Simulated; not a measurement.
## Rh2O3 with La replacing Rh: field gradients at two levels of theory

Cell: a supercell of Rh2O3 (corundum type, R-3c) built from a Materials Project structure (computed, not necessarily an observed phase), with the ions relaxed around the defect (PBE).

Space group R3:H (No. 146); a = 10.2864, c = 13.8875 Å, γ = 120.00°.

| site | Wyckoff | site symmetry | x | y | z |
| --- | --- | --- | --- | --- | --- |
| La | 3a | 3. | 0.0000 | 0.0000 | 0.8887 |
| Rh2 | 9b | 1 | 0.8328 | 0.1655 | 0.5149 |
| Rh5 | 3a | 3. | 0.0000 | 0.0000 | 0.6598 |
| Rh6 | 9b | 1 | 0.8370 | 0.1606 | 0.3165 |
| Rh9 | 3a | 3. | 0.0000 | 0.0000 | 0.1487 |
| Rh10 | 9b | 1 | 0.1652 | 0.8382 | 0.4814 |
| Rh13 | 3a | 3. | 0.0000 | 0.0000 | 0.3490 |
| Rh14 | 9b | 1 | 0.1637 | 0.8389 | 0.6805 |
| O17 | 9b | 1 | 0.9837 | 0.8167 | 0.4163 |
| O18 | 9b | 1 | 0.4837 | 0.3184 | 0.4123 |
| O19 | 9b | 1 | 0.9847 | 0.3145 | 0.4141 |
| O20 | 9b | 1 | 0.1561 | 0.1551 | 0.7519 |
| O29 | 9b | 1 | 0.0120 | 0.1738 | 0.5837 |
| O30 | 9b | 1 | 0.5500 | 0.6812 | 0.5822 |
| O31 | 9b | 1 | 0.0156 | 0.6842 | 0.5825 |
| O32 | 9b | 1 | 0.8508 | 0.8540 | 0.2484 |

One atom of each set is listed; the run and its k-mesh use a cell of 40 atoms with edges of 7.53, 7.53, 7.53 Å.

First run. Level of theory: DFT, PBE, plane waves and PAW, scalar-relativistic, 420 eV cutoff, Γ-centred 3×3×3 k-points, Fermi–Dirac smearing 0.01 eV.

```tsv
site	V_zz (10²¹ V/m²)	η
La	22.5	0.00
Rh2	-1.51	0.24
Rh5	1.10	0.00
Rh6	-3.56	0.31
Rh10	-1.99	0.37
Rh13	1.08	0.00
Rh14	-6.25	0.31
O17	-4.86	0.28
O19	-5.14	0.28
O20	-10.18	0.52
O29	-5.91	0.66
O30	-10.48	0.58
O31	-5.60	0.17
O32	-5.16	0.47
```

Second run. The same atoms and settings, except that the functional is r2SCAN and the cutoff is 500 eV.

Question: Given the first result, estimate the second.

Answer: 

```tsv
site	V_zz	η	change of V_zz
La	22.9	0.00	+0.37
Rh2	-1.38	0.46	+0.13
Rh5	0.69	0.00	-0.41
Rh6	-3.70	0.32	-0.14
Rh10	-2.30	0.39	-0.31
Rh13	0.90	0.00	-0.18
Rh14	-6.64	0.17	-0.39
O17	-4.85	0.32	+0.01
O19	-5.13	0.29	+0.01
O20	-10.42	0.51	-0.24
O29	-5.93	0.72	-0.02
O30	-10.86	0.56	-0.38
O31	-5.73	0.19	-0.13
O32	-5.21	0.50	-0.05
```

The largest change of V_zz is on Rh5, from 1.10 to 0.69. The whole tensor moves most on Rh14, by 0.83 along its most changed direction. In per cent, |V_zz| changes by +2 on La, -38 to +16 on Rh, 0 to +4 on O (all sites that start above 0.5). Where |V_zz| stays above 0.1, η moves most on Rh2, from 0.24 to 0.46. The table leaves out 2 of the 16 sites, with |V_zz| up to 5.40; their tensors move by 0.10 at most along any direction. The statements above cover all sites.

The defect repeats with the cell of 40 atoms, so it feels its images: sites between two images don't show the values beside a lone defect, and zeros or small values of η there can come from the images' arrangement. O and Rh carry a gradient in the pure host already, so the values there aren't the defect's effect alone. The relaxation keeps the site symmetry 3 of the start, so the impurity can move only along its axis; a start off the site could end lower. Without spin–orbit coupling (the program notes it for La and Rh) the gradients can shift by some per cent, and by up to a factor of two, as the program warns. With these PAW files V_zz is typically within 2 to 3 % of all-electron values, but misses above 10 % occur on Rh.
For the first run: With a gap of 0.6 eV on this mesh, small gradients can still move by 0.1 × 10²¹ V/m² or more as the k-mesh gets denser. The cell keeps the host's lattice, where the PBE pressure is 12 GPa.
For the second run: With a gap of 0.9 eV on this mesh, small gradients can still move by 0.1 × 10²¹ V/m² or more as the k-mesh gets denser. The cell keeps the host's lattice, where the r2SCAN pressure is 7 GPa.

Cost: of two timed runs behind this (inputs of 40 atoms), the shorter took 5.7 min of wall time and the longer 21 min, on one thread of Arm Neoverse V1. Launch command: `dft run input.yaml --threads 1 --pin off --max-ram 3072MiB --backend cpu --events-out ev --progress --plain --runs-dir out`. The machines were shared, so the times are rough. The program was a development build.
